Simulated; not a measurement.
**CdTe: frozen-core PAW against all-electron methods**

```
Cd Te
1.0
     4.58693    0.00000    0.00000
    -2.29347    3.97240    0.00000
     0.00000    0.00000    7.60243
Cd Te
2 2
Direct
  0.33333 0.66667 0.00036
  0.66667 0.33333 0.50036
  0.33333 0.66667 0.37464
  0.66667 0.33333 0.87464
```

Atom numbers follow the list: Cd1, Cd2, Te3, Te4.

The conventional cell has a = 4.587 Å, b = 4.587 Å, c = 7.602 Å, α = 90.00°, β = 90.00°, γ = 120.00°. Cd (atom 1) has 4 Te at 2.82 to 2.85 Å as nearest neighbours. Te (atom 3) is surrounded by 4 Cd at 2.82 to 2.85 Å.

Structure from Materials Project entry mp-12779 (possibly hypothetical), not relaxed further. The listed cell was then made from it by scaling, straining or moving an atom.

Spin–orbit coupling is left out, though it moves levels of the heavy atoms by tenths of an eV or more.

Methods: DFT, PBEsol, PAW with the program's default frozen-core files, scalar-relativistic; DFT, PBEsol, all-electron PAW with datasets made for the crystal, scalar-relativistic; DFT, PBEsol, all-electron LAPW, scalar-relativistic.

For PAW: a Γ-centred 8×8×4 k mesh, Fermi–Dirac smearing of 0.01 eV, cutoff 420 eV, no spin polarisation; the PAW files were made with PBE, and the program remakes their frozen cores for this functional. The crystal-made all-electron datasets (AE datasets) take a cutoff of 240 eV at this cell. LAPW targets a basis error of 0.5 meV/atom. The runs share mesh, smearing and spin set-up. Plane-wave (PAW) pressures include the program's estimate of the Pulay term.

Stress and pressure are positive in compression.

The change that made this cell: equal xx and yy strain of -1 %.

Spin–orbit coupling is left out, which moves gradients at and beside heavy atoms by some per cent and at worst by a factor of two.

```csv
quantity,PAW,AE datasets,LAPW
pressure (GPa),-0.52,-0.51,-0.51
stress xx (GPa),-0.28,-0.27,-0.27
stress zz (GPa),-1.01,-1.00,-1.00
"force on Cd1, z (eV/Å)",0.055,0.055,0.055
"force on Te3, z (eV/Å)",-0.055,-0.055,-0.055
band gap (eV),0.635,0.636,0.636
largest principal field gradient Vzz at Cd1 (10²¹ V/m²),0.69,0.71,–
largest principal field gradient Vzz at Te3 (10²¹ V/m²),1.30,1.30,–
```

Run times: 3 timed runs behind this (inputs of 4 atoms) needed 16 to 82 s of wall time each, on one thread of Intel Xeon Platinum 8375C (Ice Lake). Launch command: `dft run input.yaml --threads 1 --pin off --max-ram 6144MiB --backend cpu --events-out ev --progress --plain --runs-dir out`. The hosts were shared, so the times are rough. The program was a development build.
